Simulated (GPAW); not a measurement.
The system is ZrC.

```xyz
2
Lattice="0.0000 2.3650 2.3650 2.3650 0.0000 2.3650 2.3650 2.3650 0.0000" Properties=species:S:1:pos:R:3 pbc="T T T"
Zr    2.3650    2.3650    2.3650
C     0.0000    0.0000    0.0000
```

| Property | Result |
| --- | --- |
| Program | GPAW 26.7.0 |
| Task | relaxation of cell and atoms |
| Functional | PBEsol |
| Dispersion | D3 |
| Potentials or basis | PAW data sets generated in the run's folder for this functional |
| Cutoff | 800 eV |
| Basis | pw |
| k mesh | 10 × 10 × 10 |
| Occupations | fermi-dirac, width 0.05 eV |
| Spin | no spin polarisation |

At the start: pressure -12.4 GPa; volume 13.23 Å³/atom.

**Question.** Where does the relaxation end?

**Answer.** Over 4 steps the energy falls by 29.2 meV/atom and the volume is 12.49 Å³/atom (-5.6 %); space group Fm-3m (No. 225, to 0.05 Å).

The path:
| step | energy change (eV) | largest force (eV/Å) | pressure (GPa) | volume (Å³) |
| --- | --- | --- | --- | --- |
| 1 | 0.0000 | 0.0000 | -12.45 | 26.46 |
| 2 | -0.0363 | 0.0000 | -8.01 | 25.88 |
| 3 | -0.0582 | 0.0000 | 0.53 | 24.93 |
| 4 | -0.0584 | 0.0000 | -0.02 | 24.99 |

Final structure:
```
CELL_PARAMETERS angstrom
0.00000 2.32035 2.32035
2.32035 0.00000 2.32035
2.32035 2.32035 0.00000
ATOMIC_POSITIONS crystal
Zr 0.50000 0.50000 0.50000
C 0.00000 0.00000 0.00000
```

Caveat: the real-space grid changes only in steps as the cell moves; pairwise dispersion overbinds metals, which lowers pressure and volume.

Run time: the PBEsol+D3 cell relaxation behind this (2 atoms in its input) needed 89 s (wall time) on one thread of Intel Xeon Platinum 8488C (Sapphire Rapids). The host was shared with other jobs.
